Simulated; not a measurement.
Crystal: KNiF3.

```
Ni K F
1.0
     4.00000    0.00000    0.00000
     0.00000    4.00000    0.00000
     0.00000    0.00000    4.00000
Ni K F
1 1 3
Direct
  0.50000 0.50000 0.50000
  0.00000 0.00000 0.00000
  0.50000 0.00000 0.50000
  0.00000 0.50000 0.50000
  0.50000 0.50000 0.00000
```

Alike in all runs: program unnamed; functional PBEsol; potentials or basis built-in PAW; cutoff 420 eV (not typed: the program's choice for these potentials); k mesh 7 × 7 × 7; occupations fermi-dirac, width 0.05 eV.

Starts and where they ended:

```csv
start,free energy over the lowest (meV/atom),net moment (μB),site or absolute moments (μB),gap
"collinear spin, ferromagnetic start of up to 1 μB",0.0,2.00,Ni +1.67; K -0.00; F +0.09,0.55 eV
no spin polarisation,52.7,-,-,none (metal or under the smearing width)
"collinear spin, random start of up to 0.61 μB",0.0,-2.00,Ni -1.67; K +0.00; F -0.09,0.55 eV
"collinear spin, ferromagnetic start of up to 2.5 μB",0.0,2.00,Ni +1.67; K -0.00; F +0.09,0.55 eV
```

Allowing spin polarisation gains 53 meV/atom. A still lower state may exist.

Caveats: odd divisions of the mesh miss points on the zone boundary, where band edges often lie, so the gap on the mesh can be too wide (some runs); a cell with one magnetic atom can't hold antiferromagnetic order, which such compounds often take (some runs); semilocal functionals often make such compounds metallic where correlation or magnetic order opens a gap, which also shifts bond lengths (some runs).

Run times: 4 timed runs behind this (PBEsol single point; inputs of 5 atoms) needed 2 to 21 s of wall time each, on 2 threads of Arm Neoverse V1. Launch command: `dft run input.yaml --threads 2 --pin off --max-ram 5632MiB --backend cpu --events-out ev --progress --plain --runs-dir out`. The hosts were shared, so the times are rough. The program was a development build.
